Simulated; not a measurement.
Input of a run:

input.yaml

```yaml
crystal:
  lattice:
    - [3.2498074647, 0.0, 0.0]
    - [-1.6249037323, 2.8144158218, 0.0]
    - [0.0, 0.0, 22.1820353282]
  atoms:
    - { symbol: Mo, position: [0.6666666667, 0.3333333333, 0.4502804] }
    - { symbol: Mo, position: [0.3333333333, 0.6666666667, 0.15159088] }
    - { symbol: Se, position: [0.3333333333, 0.6666666667, 0.3745676] }
    - { symbol: Se, position: [0.3333333333, 0.6666666667, 0.52593652] }
    - { symbol: S, position: [0.6666666667, 0.3333333333, 0.22068462] }
    - { symbol: S, position: [0.6666666667, 0.3333333333, 0.08254398] }
hamiltonian:
  xc: pbesol
  pseudopotentials: { kind: paw }
kpoints:
  mp_grid: { grid: [9, 9, 2] }
scf:
  occupations: { method: fermi_dirac, width: 0.05 }
output:
  forces: true
  stress: true
  eigenvalues: true
  write_density: true
  write_potential: true
  elf: true
  volumetric_format: npy
relax:
  f_tol: 0.01
  max_steps: 40
  cell: { stress_tol: 0.05 }
```

Potentials or basis: built-in PAW.

Command:

```bash
$ dft run input.yaml --threads 2 --pin off --max-ram 5632MiB --backend cpu --events-out ev --progress --plain --runs-dir out
```

Q: What does it give for the relaxed volume?

A: 32.66 Å³/atom.

Q: Estimate the space group after relaxing (to 0.05 Å).

A: P3m1 (No. 156).

Final structure:
```
Mo Se S
1.0
     3.20224    0.00000    0.00000
    -1.60112    2.77322    0.00000
     0.00000    0.00000   22.06493
Mo Se S
2 2 2
Cartesian
  1.6011 0.9244 9.8484
  0.0000 1.8488 3.4316
  0.0000 1.8488 8.1593
  0.0000 1.8488 11.5356
  1.6011 0.9244 4.9715
  1.6011 0.9244 1.8941
```

Caveat: odd divisions of the mesh miss points on the zone boundary, where band edges often lie, so the gap on the mesh can be too wide; the PAW data sets come from PBE, with cores solved anew for the run's functional, which leaves a small shift of forces and pressure; without dispersion, layers of such crystals drift apart on relaxing, which shifts levels and gaps; volumes and pressures include the vacuum.

Time and hardware: the PBEsol cell relaxation behind this (6 atoms in its input) took 77 s (wall time) on 2 threads of Arm Neoverse V2, with a peak memory of 0.55 GiB. The host was shared, and the program was a development build.
